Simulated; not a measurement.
Au: the effect of functional

Au:

```xyz
1
Lattice="-1.6791 1.6791 1.6791 1.6791 -1.6791 1.6791 1.6791 1.6791 -1.6791" Properties=species:S:1:pos:R:3 pbc="T T T"
Au    0.0000    0.0000    0.0000
```

This isn't the form of Au at room conditions, which is fcc.

The cell isn't the ideal one: volume scaled by 1.04.

Alike in all runs:

| Property | Result |
| --- | --- |
| Program | unnamed code |
| Task | single point |
| Potentials or basis | all-electron LAPW, scalar-relativistic |
| Cutoff | 243 eV (chosen from the basis error) |
| Basis error allowed | 0.001 eV/atom |
| k mesh | 11 × 11 × 11 |
| Occupations | fermi-dirac, width 0.05 eV |
| Spin | no spin polarisation |

| functional | pressure (GPa) |
| --- | --- |
| LDA | ? |
| PBEsol | -12.9 |
| r2SCAN | -8.5 |

Problem. What does the run with functional LDA give?

Solution. Pressure -16.8 GPa.

Wall-clock times: LDA single point, 5.7 s; PBEsol single point, 6.5 s; r2SCAN single point, 10 s. They ran on one thread of Arm Neoverse V2. Each time covers all that its run computed. The hosts were shared, and the program was a development build.
